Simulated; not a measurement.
Crystal: SiO2.

```xyz
12
Lattice="-5.1085 3.9790 2.4783 5.1085 -3.9790 2.4783 5.1085 3.9790 -2.4783" Properties=species:S:1:pos:R:3 pbc="T T T"
Si    4.0681   -2.8378    2.4783
Si    1.0404    6.8167    0.0000
Si    6.1489    1.1412    0.0000
Si   -1.0404    2.8378    2.4783
O     0.0000    0.0000    4.4891
O     0.0000    3.9790    2.0108
O     7.6628    0.6006   -0.2060
O    -2.5543    3.3784    2.2722
O     4.2980   -1.5167    1.5624
O     5.9190    1.5167    1.5624
O     5.9190    2.4623   -0.9158
O    -0.8105    1.5167    1.5624
```

* Program: an electronic-structure code
* Task: relaxation of cell and atoms
* Functional: PBEsol
* Potentials or basis: built-in PAW
* Cutoff: 420 eV (not typed: the program's choice for these potentials)
* k mesh: 6 × 6 × 6
* Occupations: fermi-dirac, width 0.05 eV
* Spin: no spin polarisation

At the start: volume 16.79 Å³/atom.

Where does the relaxation end?

It ends after 16 steps and the volume is 18.06 Å³/atom (+7.6 %); space group Ima2 (No. 46, to 0.05 Å).

The path:
```tsv
step	energy change (eV)	largest force (eV/Å)	volume (Å³)
1	0.0000	0.2567	201.50
2	-0.0133	0.2152	202.92
3	-0.0381	0.1294	207.70
4	-0.0441	0.0350	210.28
5	-0.0408	0.0661	211.95
6	-0.0425	0.0129	211.52
7	-0.0423	0.0034	211.59
8	-0.0904	0.0045	211.59
9	-0.0911	0.0069	214.24
10	-0.0887	0.0047	215.47
11	-0.1038	0.0050	215.47
12	-0.1025	0.0292	216.48
13	-0.1025	0.0045	216.50
14	-0.1061	0.0043	216.50
15	-0.1056	0.0059	216.77
16	-0.1064	0.0061	216.77
```

Final structure:
```
Si O
1.0
    -4.94942    4.27701    2.55998
     4.94942   -4.27701    2.55998
     4.94942    4.27701   -2.55998
Si O
4 8
Cartesian
  4.0297 -2.9963 2.5581
  0.9197 7.2733 -0.0018
  5.8692 1.2807 -0.0018
  -0.9197 2.9963 2.5581
  0.0000 0.0000 4.7996
  0.0000 4.2770 2.2396
  7.4241 0.8333 -0.1251
  -2.4747 3.4437 2.4349
  4.3554 -1.8190 1.4907
  5.5434 1.8190 1.4907
  5.5434 2.4580 -1.0693
  -0.5940 1.8190 1.4907
```

Caveat: the plane-wave basis is chosen anew once the cell has moved, so the energies of steps on either side of that aren't comparable; the pressure holds a Pulay correction of +0.5 GPa for the finite cutoff; the PAW data sets come from PBE, with cores solved anew for the run's functional, which leaves a small shift of forces and pressure.

Timing: the PBEsol cell relaxation behind this (12 atoms in its input) took 2.9 min of wall time on 4 threads of Arm Neoverse V2, with a peak memory of 0.76 GiB. The command was `dft run input.yaml --threads 4 --pin off --max-ram 11264MiB --backend cpu --events-out ev --progress --plain --runs-dir out`. The host was shared, and the program was a development build.
